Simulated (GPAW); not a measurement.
# SmAl3Pd2 (P6/mmm) in GPAW: single point with PBE

Aim: the single point of SmAl3Pd2 with PBE.

All numbers are computed with GPAW 26.7.0; they aren't measurements. Logs are shortened: lines on timing, memory, paths and dates and some standing lists are left out, and cuts for length are marked. The log counts tension as positive stress, the text compression.

## 1. The cell of the first run

It takes space group P6/mmm (No. 191, hexagonal). Conventional cell: a = 5.359 Å, b = 5.359 Å, c = 4.200 Å, α = 90.00°, β = 90.00°, γ = 120.00°. Around Sm (site symmetry 6/mmm) lie 6 Pd at 3.09 Å and 12 Al at 3.40 Å. Pd (site symmetry -6m2) is surrounded by 6 Al at 2.61 Å. Al (site symmetry mmm) has 4 Pd at 2.61 Å and 4 Al at 2.68 Å as nearest neighbours.

## 2. Single point, PBE, collinear spin, ferromagnetic start (strain = -0.01)

Input file run.py:

```python
from ase import Atoms
from ase.dft.bandgap import bandgap
from ase.io import write
from ase.units import Bohr, GPa
from gpaw import GPAW, PW
from gpaw.elf import elf_from_dft_calculation

atoms = Atoms(['Sm', 'Pd', 'Pd', 'Al', 'Al', 'Al'],
              cell=[[5.358969, 0.0, 0.0],
                    [-2.6794845, 4.6410032921, 0.0],
                    [0.0, 0.0, 4.19971]],
              scaled_positions=[[0.0, 0.0, 0.0],
                                [0.6666666667, 0.3333333333, 0.0],
                                [0.3333333333, 0.6666666667, 0.0],
                                [0.0, 0.5, 0.5],
                                [0.5, 0.5, 0.5],
                                [0.5, 0.0, 0.5]],
              pbc=True)
atoms.set_initial_magnetic_moments([5.0, 0.0, 0.0, 0.0, 0.0, 0.0])

calc = GPAW(mode=PW(800),
            xc='PBE',
            kpts={'size': (5, 5, 5), 'gamma': True},
            occupations={'name': 'fermi-dirac', 'width': 0.05},
            nbands=53,
            convergence={'density': 1e-05, 'energy': 1e-05},
            maxiter=150,
            txt='gpaw.txt')
atoms.calc = calc
energy = atoms.get_potential_energy()
forces = atoms.get_forces()
stress = atoms.get_stress()
calc.write('gs.gpw')
write('result.traj', atoms)
print(f'Energy: {energy:.6f} eV')
print('Forces (eV/A):')
print(forces.round(4))
print('Stress (GPa):', (stress / GPa).round(3))
print('Moments:', calc.get_magnetic_moments().round(3))
print('Fermi level:', round(calc.get_fermi_level(), 4), 'eV')
print(f'Gap: {bandgap(calc)[0]:.4f} eV, direct: {bandgap(calc, direct=True)[0]:.4f} eV')

# fields on the real-space grid
write('density.cube', atoms, data=calc.get_pseudo_density() * Bohr**3)
write('potential.cube', atoms, data=calc.get_electrostatic_potential())
write('spin.cube', atoms, data=(calc.get_pseudo_density(spin=0) - calc.get_pseudo_density(spin=1)) * Bohr**3)
write('elf.cube', atoms, data=elf_from_dft_calculation(calc).data)
```

Potentials or basis: GPAW PAW data sets (gpaw-data 1.2.1), pw.

Command:

```console
$ OMP_NUM_THREADS=1 python run.py
```

gpaw.txt:

```text
__  _  _
 | _ |_)|_||  |
 |__||  | ||/\| - 26.7.0

Input parameters:
  mode=PW(ecut=800.0),
  convergence={'density': 1e-05, 'energy': 1e-05},
  kpts=MonkhorstPack(size=(5, 5, 5), gamma=True),
  maxiter=150,
  nbands=53,
  occupations=Occupations(name='fermi-dirac', width=0.05),
  xc=XC(name='PBE')

Diagonalizing LCAO Hamiltonian
Converting LCAO to pw mode

        Al     Al
                 Al
            Pd
                  Pd
          Sm

Atoms  # Å, Bohr magnetons
|   | symbol |         x |        y |        z |    initial magnetic moments |
|---|--------|-----------|----------|----------|-----------------------------|
| 0 |     Sm |  0.000000 | 0.000000 | 0.000000 | ( 0.0000,  0.0000,  5.0000) |
| 1 |     Pd |  2.679485 | 1.547001 | 0.000000 | ( 0.0000,  0.0000,  0.0000) |
| 2 |     Pd | -0.000000 | 3.094002 | 0.000000 | ( 0.0000,  0.0000,  0.0000) |
| 3 |     Al | -1.339742 | 2.320502 | 2.099855 | ( 0.0000,  0.0000,  0.0000) |
| 4 |     Al |  1.339742 | 2.320502 | 2.099855 | ( 0.0000,  0.0000,  0.0000) |
| 5 |     Al |  2.679485 | 0.000000 | 2.099855 | ( 0.0000,  0.0000,  0.0000) |

Unit cell  # Å
| periodic |         x |        y |        z |  lengths |     angles |
|----------|-----------|----------|----------|----------|------------|
|      yes |  5.358969 | 0.000000 | 0.000000 | 5.358969 |  90.000000 |
|      yes | -2.679485 | 4.641003 | 0.000000 | 5.358969 |  90.000000 |
|      yes |  0.000000 | 0.000000 | 4.199710 | 4.199710 | 120.000000 |

Number of symmetries: 24
Symmetry operations  # r_c * U_cc + t_c -> r_c
|    | kind |            matrix            |
|----|------|------------------------------|
|  0 |  σ   |  1, 1, 0,  0,-1, 0,  0, 0, 1 |
|  1 |  C2  |  1, 1, 0,  0,-1, 0,  0, 0,-1 |
|  2 |  C6  |  1, 1, 0, -1, 0, 0,  0, 0, 1 |
|  3 |  S6  |  1, 1, 0, -1, 0, 0,  0, 0,-1 |
|  4 |  E   |  1, 0, 0,  0, 1, 0,  0, 0, 1 |
|  5 |  σ   |  1, 0, 0,  0, 1, 0,  0, 0,-1 |
|  6 |  σ   |  1, 0, 0, -1,-1, 0,  0, 0, 1 |
|  7 |  C2  |  1, 0, 0, -1,-1, 0,  0, 0,-1 |
|  8 |  σ   |  0, 1, 0,  1, 0, 0,  0, 0, 1 |
|  9 |  C2  |  0, 1, 0,  1, 0, 0,  0, 0,-1 |
| 10 |  C3  |  0, 1, 0, -1,-1, 0,  0, 0, 1 |
| 11 |  S3  |  0, 1, 0, -1,-1, 0,  0, 0,-1 |
| 12 |  C6  |  0,-1, 0,  1, 1, 0,  0, 0, 1 |
| 13 |  S6  |  0,-1, 0,  1, 1, 0,  0, 0,-1 |
| 14 |  σ   |  0,-1, 0, -1, 0, 0,  0, 0, 1 |
| 15 |  C2  |  0,-1, 0, -1, 0, 0,  0, 0,-1 |
| 16 |  σ   | -1, 0, 0,  1, 1, 0,  0, 0, 1 |
| 17 |  C2  | -1, 0, 0,  1, 1, 0,  0, 0,-1 |
| 18 |  C2  | -1, 0, 0,  0,-1, 0,  0, 0, 1 |
| 19 |  i   | -1, 0, 0,  0,-1, 0,  0, 0,-1 |
| 20 |  C3  | -1,-1, 0,  1, 0, 0,  0, 0, 1 |
| 21 |  S3  | -1,-1, 0,  1, 0, 0,  0, 0,-1 |
| 22 |  σ   | -1,-1, 0,  0, 1, 0,  0, 0, 1 |
| 23 |  C2  | -1,-1, 0,  0, 1, 0,  0, 0,-1 |

BZ-sampling:
  Number of BZ points: 125
  Number of IBZ points: 15

  Monkhorst-Pack size: [5, 5, 5]
  Monkhorst-Pack shift: [0, 0, 0]

K-points  # in reciprocal-cell coordinates
|     |                                coordinates |     weight |
|-----|--------------------------------------------|------------|
|   0 | (  0.00000000,   0.00000000,   0.00000000) | 0.00800000 |
|   1 | (  0.00000000,   0.00000000,   0.20000000) | 0.01600000 |
|   2 | (  0.00000000,   0.00000000,   0.40000000) | 0.01600000 |
|   3 | (  0.20000000,   0.00000000,   0.00000000) | 0.04800000 |
|   4 | (  0.20000000,   0.00000000,   0.20000000) | 0.09600000 |
|   5 | (  0.20000000,   0.00000000,   0.40000000) | 0.09600000 |
|   6 | (  0.40000000,  -0.20000000,   0.00000000) | 0.04800000 |
|   7 | (  0.40000000,  -0.20000000,   0.20000000) | 0.09600000 |
|   8 | (  0.40000000,  -0.20000000,   0.40000000) | 0.09600000 |
|   9 | (  0.40000000,   0.00000000,   0.00000000) | 0.04800000 |
| ... |                                            |            |
|  14 | (  0.40000000,   0.40000000,   0.40000000) | 0.09600000 |

Plane wave coefficients: 5407
Cutoff: 800.0 eV

Spin-components: 2 (collinear spins)
Bands:           53
Projectors:      35
Spin-degeneracy: 1
Datatype:        complex128

Parallelization:
  kpt:    1
  domain: 1
  band:   1

Density:
  Valence electrons: 57.0
  Components: 2
  Grid points: [35 35 28]
  Charge: 0.0  # |e|

Potential:
  Grid points: [35 35 28]

species:
  Sm:
    name:    Samarium
    Z:       62.0
    valence: 16
    core:    46
    charge:  0.0  # [|e|]
    compensation charges:
      type: gauss
      rc: 0.35  # [Å]
      lmax: 2
    cutoffs:
      filter: 1.17  # [Å]
      core: 1.94  # [Å]
    projectors
    | kind |    occ | energy [eV] | rcut [Å] |
    |------|--------|-------------|----------|
    |   5s |  2.000 |     -43.270 |    1.164 |
    |   6s |  2.000 |      -3.583 |    1.164 |
    |   5p |  6.000 |     -23.232 |    1.164 |
    |   6p |  0.000 |      -1.208 |    1.164 |
    |   5d |  0.000 |      -1.682 |    1.164 |
    |   4f |  6.000 |      -2.465 |    1.164 |
    |    d |        |      25.529 |    1.164 |
    |    f |        |      24.746 |    1.164 |

    Using partial waves for Sm as LCAO basis

  Pd:
    name:    Palladium
    Z:       46.0
    valence: 16
    core:    30
    charge:  0.0  # [|e|]
    compensation charges:
      type: gauss
      rc: 0.38  # [Å]
      lmax: 2
    cutoffs:
      filter: 2.38  # [Å]
      core: 2.28  # [Å]
    projectors
    | kind |    occ | energy [eV] | rcut [Å] |
    |------|--------|-------------|----------|
    |   5s |  0.000 |      -3.315 |    1.228 |
    |   4p |  6.000 |     -51.209 |    1.360 |
    |   5p |  0.000 |      -0.314 |    1.360 |
    |   4d | 10.000 |      -4.047 |    1.228 |
    |    s |        |      23.896 |    1.228 |
    |    d |        |      23.165 |    1.228 |

    Using partial waves for Pd as LCAO basis

  Al:
    name:    Aluminium
    Z:       13.0
    valence: 3
    core:    10
    charge:  0.0  # [|e|]
    compensation charges:
      type: gauss
      rc: 0.34  # [Å]
      lmax: 2
    cutoffs:
      filter: 1.91  # [Å]
      core: 2.36  # [Å]
    projectors
    | kind |    occ | energy [eV] | rcut [Å] |
    |------|--------|-------------|----------|
    |   3s |  2.000 |      -7.753 |    1.085 |
    |   3p |  1.000 |      -2.712 |    1.085 |
    |    s |        |      19.459 |    1.085 |
    |    p |        |      24.499 |    1.085 |
    |    d |        |       0.000 |    1.085 |

    Using partial waves for Al as LCAO basis

Reference energy: -578003.020948  # eV

eigensolver:
  PPCG
  Converge bands: occupied
  niter=2

density mixing:
  MSR1-Mixer
  Pratt-step length: 0.05
  Maximum mixing coefficient: 0.75
  Old densities: 10
  SVD Regularization: 0.005
  Good broyden scale: 1.0
  Trust region scale: 1.0
  Backstep threshold: 4.0
  History deletion threshold: 6.0
  Fourier metric: weight=20.0, sigma=0.015

occupation numbers:
  Fermi-Dirac:
    width: 0.0500  # eV

poisson solver:
  ecut: 6400.0  # eV

xc functional:
  name: PBE with 2 nearest neighbor stencil

convergence criteria:
- Maximum integral of absolute [dens]ity change: 1e-05 electrons / valence electron
- Maximum [total energy] change in last 3 cyles: 1e-05 eV / valence electron
- Maximum integral of absolute [eigenst]ate change: 4e-08 eV^2 / valence electron
maximum number of iterations: 150

SCF iterations
|iter     | |      energy | eigst |  dens |  magmom |
|---------|-|-------------|-------|-------|---------|
|iter:   1| |  -44.051047 | +0.85 |       |  +5.0083|
|iter:   2| |  -38.362318 | -0.63 | -0.56 |  +4.8448|
|iter:   3| |  -34.919705 | -1.55 | -0.69 |  +4.9105|
|iter:   4| |  -31.931867 | -1.01 | -0.90 |  +4.9022|
|iter:   5| |  -31.471109 | -2.05 | -1.02 |  +5.0020|
|iter:   6| |  -31.794210 | -1.60 | -1.29 |  +5.1283|
|iter:   7| |  -31.306090 | -2.18 | -1.13 |  +5.3174|
|iter:   8| |  -31.317255 | -3.00 | -1.71 |  +5.4993|
|iter:   9| |  -31.304154 | -3.76 | -1.85 |  +5.5760|
|iter:  10| |  -31.302310 | -3.63 | -2.16 |  +5.6691|
|iter:  11| |  -31.303228 | -4.80 | -2.77 |  +5.6838|
|iter:  12| |  -31.302330 | -5.40 | -2.69 |  +5.6980|
|iter:  13| |  -31.302211 | -5.77 | -3.27 |  +5.7091|
|iter:  14| |  -31.302222c| -6.41 | -3.74 |  +5.7156|
|iter:  15| |  -31.302247c| -6.99 | -4.06 |  +5.7196|
|iter:  16| |  -31.302236c| -7.63c| -4.54 |  +5.7211|
|iter:  17| |  -31.302244c| -8.09c| -4.79 |  +5.7216|
|iter:  18| |  -31.302242c| -8.45c| -5.24c|  +5.7217|

Converged in 18 steps
Energy contributions relative to reference atoms: (reference = -578003.020948)

Energy contributions:
  Kinetic:          -1.248731
  Coulomb:          -3.793804
  Zero:              0.633231
  External:          0.000000
  Xc:              -26.828630
  Entropy:          -0.128617
  Spinorbit:         0.000000
  ----------------------------
  Free energy:     -31.366550
  Extrapolated:    -31.302242

dipole moment: (-20.055316, -34.736827, -49.302507)  # |e|*Ang

Total magnetic moment: (0.000000, 0.000000, 5.721749)

Local magnetic moments
|        x |        y |         z |
|----------|----------|-----------|
| 0.000000 | 0.000000 |  5.365193 |  # Sm   0
| 0.000000 | 0.000000 | -0.007138 |  # Pd   1
| 0.000000 | 0.000000 | -0.007138 |  # Pd   2
| 0.000000 | 0.000000 | -0.006931 |  # Al   3
| 0.000000 | 0.000000 | -0.006931 |  # Al   4
| 0.000000 | 0.000000 | -0.006931 |  # Al   5

Fermi level: 8.943
Eigenvalues  # (at kpt = [0.000, 0.000, 0.000])
| band index |      eig [eV] | occ [0-1] |      eig [eV] | occ [0-1] |
|------------|---------------|-----------|---------------|-----------|
|          0 |       -41.901 |     1.000 |       -41.910 |     1.000 |
|        ... |               |           |               |           |
|         22 |         6.781 |     1.000 |         6.863 |     1.000 |
|         23 |         7.894 |     1.000 |         8.092 |     1.000 |
|         24 |         8.160 |     1.000 |         8.492 |     1.000 |
|         25 |         8.258 |     1.000 |         8.706 |     0.991 |
|         26 |         8.258 |     1.000 |         8.706 |     0.991 |
|         27 |         8.441 |     1.000 |         8.862 |     0.834 |
|         28 |         8.803 |     0.942 |        12.543 |     0.000 |
|         29 |         8.851 |     0.865 |        12.574 |     0.000 |
|         30 |         8.851 |     0.865 |        12.574 |     0.000 |
|         31 |         9.088 |     0.053 |        12.633 |     0.000 |
|         32 |         9.282 |     0.001 |        12.633 |     0.000 |
|         33 |         9.294 |     0.001 |        12.702 |     0.000 |
|         34 |         9.294 |     0.001 |        12.715 |     0.000 |
|         35 |        11.933 |     0.000 |        12.715 |     0.000 |
|         36 |        11.933 |     0.000 |        12.796 |     0.000 |
|        ... |               |           |               |           |
|         52 |        23.260 |     0.000 |        22.494 |     0.000 |

No gap
No difference between direct/indirect transitions

Forces  # eV/Ang
|        x |        y |       z |
|----------|----------|---------|
|  0.00000 |  0.00000 | 0.00000 |  # Sm   0
|  0.00000 | -0.00000 | 0.00000 |  # Pd   1
| -0.00000 |  0.00000 | 0.00000 |  # Pd   2
| -0.00000 |  0.00000 | 0.00000 |  # Al   3
|  0.00000 |  0.00000 | 0.00000 |  # Al   4
| -0.00000 |  0.00000 | 0.00000 |  # Al   5

Stress tensor  # eV/Ang^3
|         x |         y |         z |
|-----------|-----------|-----------|
| -0.046272 | -0.000000 |  0.000000 |
| -0.000000 | -0.046272 |  0.000000 |
|  0.000000 |  0.000000 | -0.034665 |

# Writing to gs.gpw (mode='')
```

Run time: 8.9 min. Hardware: 1 thread of Arm Neoverse N1, shared host; peak memory 0.41 GiB.

Results:

```
Free energy            : -31.3665 eV
Pressure               : 6.8 GPa
Band gap on the k mesh : none (metal or under the smearing width)
Net moment             : 5.72 μB per cell
Site moments           : Sm +5.37; Pd -0.01; Al -0.01 μB
```

Levels at points of the mesh, in eV from the Fermi level:
Spin up:
```csv
k point,band 28,band 29,band 30,band 31,band 32,band 33,band 34,band 35,band 36,band 37
"(0.00, 0.00, 0.00)",-0.50,-0.14,-0.09,-0.09,0.14,0.34,0.35,0.35,2.99,2.99
```
Spin down:
| k point | band 24 | band 25 | band 26 | band 27 | band 28 | band 29 |
| --- | --- | --- | --- | --- | --- | --- |
| (0.00, 0.00, 0.00) | -0.85 | -0.45 | -0.24 | -0.24 | -0.08 | 3.60 |

Caveat: one-centre terms of the f shell are cut off; the density grid can change from cell to cell, which puts small steps into energies and stress; the magnetic or orbital state may not be the lowest; spin-orbit coupling is left out, which moves the levels of the heavy elements; without U or exact exchange the f levels are misplaced, which can close gaps and shift moments and volumes. The state reached can hang on the start; a lower one may exist.
